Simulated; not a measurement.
Crystal: Ta2O5.

```
CELL_PARAMETERS angstrom
3.40078 0.00000 0.00000
-0.00806 3.86025 0.00000
-0.69986 -0.10829 8.18171
ATOMIC_POSITIONS crystal
Ta 0.51129 0.99623 0.53826
Ta 0.90726 0.00856 0.98015
O 0.58029 0.00034 0.77399
O 0.98289 0.98619 0.43012
O 0.47247 0.00858 0.10143
O 0.49368 0.49348 0.54791
O 0.99212 0.50661 0.95813
```

The cell comes from a database or a generator and needn't be the stable form of this composition.

```yaml
Program: an electronic-structure code
Task: relaxation of cell and atoms
Functional: r2SCAN
Potentials_or_basis: built-in PAW
Cutoff: "500 eV (not typed: the program's choice for these potentials)"
k_mesh: 8 × 7 × 4
Occupations: fermi-dirac, width 0.05 eV
Spin: no spin polarisation
```

At the start: volume 15.34 Å³/atom.

Question: How do energy, volume and symmetry change on relaxing?

Answer: It ends after 17 steps and the volume is 13.81 Å³/atom (-10.0 %); space group C2/m (No. 12, to 0.05 Å).

Step by step:
```tsv
step	energy change (eV)	largest force (eV/Å)	volume (Å³)
1	0.0000	0.4809	107.41
2	-0.0847	0.1445	101.37
3	-0.1123	0.2133	99.20
4	-0.2421	0.5282	96.85
5	-0.4836	1.3807	93.42
6	-0.6420	1.8235	89.86
7	-0.8501	1.3355	95.01
8	-1.1171	0.7527	95.37
9	-1.1468	1.0853	95.22
10	-1.2064	0.2611	96.46
11	-1.2144	0.1049	96.48
12	-1.2166	0.0353	96.66
13	-1.2167	0.0072	96.62
14	-1.2181	0.0072	96.62
15	-1.2183	0.0101	96.71
16	-1.2183	0.0023	96.69
17	-1.2183	0.0022	96.69
```

Final structure:
```
CELL_PARAMETERS angstrom
3.82643 0.00485 -0.27466
-0.00356 3.87870 0.01797
-1.44841 -0.07311 6.61839
ATOMIC_POSITIONS crystal
Ta 0.55979 0.97045 0.46954
Ta 0.85164 0.02955 0.05332
O 0.70573 0.00001 0.76143
O 0.02058 0.99826 0.39111
O 0.39085 0.00174 0.13175
O 0.55661 0.49197 0.46313
O 0.85480 0.50803 0.05973
```

Caveat: the plane-wave basis is chosen anew once the cell has moved, so the energies of steps on either side of that aren't comparable; the PAW data sets come from PBE, with cores solved anew for the run's functional, which leaves a small shift of forces and pressure.

Run time: the r2SCAN cell relaxation behind this (7 atoms in its input) needed 13 min on 4 threads of Intel Xeon at 2.5 GHz (Skylake/Cascade Lake), with a peak memory of 0.88 GiB. The command was `dft run input.yaml --threads 4 --pin off --max-ram 11264MiB --backend cpu --events-out ev --progress --plain --runs-dir out`. The host was shared, so the time is rough. The program was a development build.
